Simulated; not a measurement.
Runs of the program on Br. It takes space group I4/mmm (No. 139, tetragonal). Conventional cell: a = 2.847 Å, b = 2.847 Å, c = 7.155 Å, α = 90.00°, β = 90.00°, γ = 90.00°. Around Br (site symmetry 4/mmm) lie 4 Br at 2.85 Å.

```csv
level,cell,target pressure (GPa),gap on the mesh (eV),pressure (GPa),relaxed volume (Å³/atom)
PBE+D3(BJ),relaxed,-,none,0.0,28.91
PBE+D3(BJ)-ATM,relaxed,-,none,0.0,(a)
PBE+D4,relaxed,-,none,0.0,28.67
PBE,relaxed,-,none,0.0,37.03
PBE,relaxed to 10 GPa,10,none,10.0,-
PBE,relaxed to 30 GPa,30,none,30.0,-
PBE,relaxed,0,none,0.0,37.03
PBE,relaxed to 20 GPa,20,none,20.0,-
PBE,relaxed to 2 GPa,2,none,2.0,-
PBE,relaxed to 5 GPa,5,none,5.0,-
```

Alike in all rows: task relaxation of cell and atoms; potentials or basis built-in PAW; no spin polarisation; k mesh 13 × 13 × 13; cutoff (eV) 420; smearing fermi-dirac 0.05 eV.

Fill in the values left out.

(a) 29.11.

Caveats: the plane-wave basis is chosen anew once the cell has moved, so the energies of steps on either side of that aren't comparable; an odd number of electrons without spin polarisation forces a metal; a magnetic or distorted state may lie lower; the volume moved by over 15 % (some runs); pairwise dispersion overbinds metals, which lowers pressure and volume (some runs).

A k mesh can miss the band edges, and the runs leave out spin-orbit coupling on Br.

A gap of «none» marks a metal or a gap under the smearing width.

Cost: 10 timed runs behind this needed 3.9 to 16 s of wall time each (median 7.8 s), on 2 threads of Arm Neoverse V2. Among them: PBE+D3(BJ) cell relaxation, 3.9 s; PBE+D4 cell relaxation, 6.2 s; PBE cell relaxation (7 runs), 6.1 to 16 s each. Each time covers all that its run computed. The hosts were shared, so the times are rough. The program was a development build.
